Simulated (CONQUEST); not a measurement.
**GaN under changes of volume**

One of the cells (11.444 Å³/atom); the others are scaled copies at fixed shape and fractional positions:

```
CELL_PARAMETERS angstrom
3.18693 0.00000 0.00000
0.00000 3.18693 0.00000
0.00000 0.00000 4.50700
ATOMIC_POSITIONS crystal
Ga 0.00000 0.00000 0.00000
Ga 0.50000 0.50000 0.50000
N 0.00000 0.50000 0.75000
N 0.50000 0.00000 0.25000
```

The cell is a database's computed one.

```yaml
Program: CONQUEST 1.3
Functional: PBE
Potentials_or_basis: PseudoDojo NC PBE, SZP, grid of 36 × 36 × 48 points
k_mesh: 8 × 8 × 6
Occupations: fermi-dirac, width 0.05 eV
Spin: no spin polarisation
```

```tsv
volume (Å³/atom)	energy over the lowest point (meV/atom)	pressure (GPa)	gap on the mesh (eV)
10.757	91.84	24.4	2.70
10.986	60.57	19.2	2.53
11.215	36.93	13.7	2.37
11.444	?	?	?
11.673	8.42	6.3	2.05
11.902	1.84	3.0	1.90
12.131	0.00	-0.3	1.75
```

What does the run at 11.444 Å³/atom give?

Energy over the lowest point 20.01 meV/atom; pressure 9.9 GPa; gap on the mesh 2.20 eV.

Worked out: A Birch-Murnaghan fit of order 3 (a polynomial in V^(-2/3)) to the other rows has its minimum at 12.13 Å³/atom with B0 = V·E''(V) = 142 GPa and B' = 6.2. It gives 19.75 meV/atom at 11.444 Å³/atom, against the run's 20.01, and -dE/dV = 9.9 GPa, against 9.9. A straight line through the other rows of the gap, of slope -7.9 eV per unit of ln V, gives 2.21 eV, against the run's 2.20.

Energies are extrapolated to zero smearing.

Caveats: the atomic basis is small; the basis of atomic orbitals isn't converged, which shifts pressures, moduli and gaps; the run breaks the cell's symmetry a little (some runs).

A mesh can miss the band edges. Spin-orbit coupling on Ga is left out.

Cost: 7 timed runs behind this (PBE equation of state) took 68 to 78 s of wall time each (median 76 s), on one thread of AMD EPYC 9R14 (Zen 4). Launch command: `Conquest`. The hosts were shared with other jobs.
